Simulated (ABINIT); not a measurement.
A run of ABINIT 10.8.3 (patched build) is set up as follows.

File run.abi:

```
pp_dirpath "./"
pseudos "Si.upf, C.upf"

acell 3*1.0 Angstrom
rprim
     0.0000000000     2.1900441900     2.1900441900
     2.1900441900     0.0000000000     2.1900441900
     2.1900441900     2.1900441900     0.0000000000
ntypat 2
znucl 14 6
natom 2
typat 1 2
xred
     0.0000000000     0.0000000000     0.0000000000
     0.7500000000     0.7500000000     0.7500000000
chkprim 0
chksymtnons 0
tolsym 1.0e-6

ecut 41.0

kptopt 1
ngkpt 8 8 8
nshiftk 1
shiftk 0.0 0.0 0.0

ixc 11

nband 8
occopt 3
tsmear 0.05 eV

nstep 100
tolvrs 1.0e-10

iomode 3
prtwf 0
prtden 0
prteig 0
prtebands 0
enunit 1
```

Potentials or basis: PseudoDojo NC SR PBE v0.5 stringent.

Launch:

```sh
$ abinit run.abi > log 2>&1
```

What does it give for the pressure?

-0.1 GPa.

Predict the band gap on the k mesh.

1.38 eV, indirect (least direct gap 4.54 eV).

A k mesh can miss the band edges.

Time and hardware: the PBE single point behind this (2 atoms in its input) took 13 s (wall time) on one thread of Intel Xeon at 2.7 GHz. The host was shared, so the time is rough.
